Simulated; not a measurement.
Theory: DFT PBE, scalar-relativistic, plane waves, PAW. All cells share a 420 eV cutoff and Γ-centred k meshes spaced at most about 0.3 Å⁻¹ (about 0.25 or finer for metals, 2π included). No spin polarisation in the final relaxations.

Temperature and zero-point effects are left out. Lower structures may exist.

Task: Order these relaxed structures of HfTe₂ by energy, lowest first, with the energy over the lowest of them.
A. Space group I4_1/amd (No. 141), tetragonal, a = 9.883 Å, c = 3.663 Å. Around Hf lie 4 Te at 2.83 Å, 4 Te at 3.37 Å and 2 Hf at 3.66 Å; around Te lie 2 Hf at 2.83 Å, 2 Hf at 3.37 Å and 6 Te at 3.61–3.66 Å.
B. Space group P6_3/mmc (No. 194), hexagonal, a = 5.488 Å, c = 5.961 Å. Around Hf lie 2 Te at 2.98 Å and 6 Te at 3.17 Å; around Te on its first site lie 2 Te at 2.98 Å, 3 Hf at 3.17 Å and 3 Te at 3.17 Å; around Te on its second site lie 2 Hf at 2.98 Å, 3 Te at 3.17 Å and 3 Hf at 3.17 Å.
C. Space group P-3m1 (No. 164), trigonal, a = 3.976 Å, c = 7.196 Å. Hf is surrounded by 6 Te at 2.90 Å; Te is surrounded by 3 Hf at 2.90 Å.

Result: C (0 meV/atom), A (527 meV/atom), B (616 meV/atom). Forms: C cadmium iodide type, P-3m1; A I4_1/amd; B P6_3/mmc. Counting Te atoms around Hf (those within 1.25 times the shortest such distance or 1.15 times the sum of covalent radii, 1.27 where that leaves under three; a plus sign parts nearer from farther groups): C has Hf 6; A has Hf 4+4; B has Hf 8. B holds Te–Te chains (shortest 2.98 Å) (bonds between like non-metal atoms; other contacts aren't counted).

No dispersion correction is applied, so the spacing and binding between layers, chains or molecules are poorly described (P-3m1), and this can change margins and order among such cells. These runs have no spin–orbit coupling, which can matter for Hf and Te. The P-3m1 cell at 32.8 Å³/atom was relaxed from a Materials Project cell. Cells relaxed within their symmetry can be saddle points. Some types were kept out of the candidates beforehand, so the set may lack a known form.

Time and hardware: 3 of the runs behind this (PBE cell relaxation; inputs of 3 to 6 atoms) took 72 s to 3.2 min of wall time each, on one thread of AMD EPYC 9R45 (Zen 5). Launch command: `dft run input.yaml --threads 1 --pin off --max-ram 2560MiB --backend cpu --events-out ev --progress --plain --runs-dir out`. The hosts were shared, and the program was a development build.
